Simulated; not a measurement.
The system is NiTe2 (Melonite).

```
Te Ni
1.0
     3.86100    0.00000    0.00000
    -1.93050    3.34372    0.00000
     0.00000    0.00000    5.29700
Te Ni
2 1
Direct
  0.66667 0.33333 0.75000
  0.33333 0.66667 0.25000
  0.00000 0.00000 0.00000
```

Base run:

* Program: an electronic-structure code
* Functional: PBE
* Potentials or basis: built-in PAW
* Cutoff: 420 eV (not typed: the program's choice for these potentials)
* k mesh: 7 × 7 × 4
* Occupations: fermi-dirac, width 0.05 eV
* Spin: collinear spin, ferromagnetic start
* Starting moments: [0.0, 0.0, 1.5] μB
* Fixed moment: 1.5 μB

Its results: pressure 2.7 GPa; site moments Te +0.20; Ni +0.62 μB; largest force 0.257 eV/Å.

**Question.** The run is repeated on the same cell with these changes: fixed moment from 1.5 μB to 0.5 μB; moments at the start from [0.0, 0.0, 1.5] to [0.0, 0.0, 0.5]. What comes out?

**Answer.** Pressure 1.1 GPa; site moments Te +0.05; Ni +0.26 μB; largest force 0.016 eV/Å.

Caveats: the total moment is fixed, so each spin has its own Fermi level; a cell with one magnetic atom can't hold antiferromagnetic order, which such compounds often take; the thresholds are loose for stress.

Of two timed runs behind this (PBE single point; inputs of 3 atoms), the shorter needed 5.3 s of wall time and the longer 5.7 s, on 2 threads of Arm Neoverse V2. Launch command: `dft run input.yaml --threads 2 --pin off --max-ram 5632MiB --backend cpu --events-out ev --progress --plain --runs-dir out`. The hosts were shared, and the program was a development build.
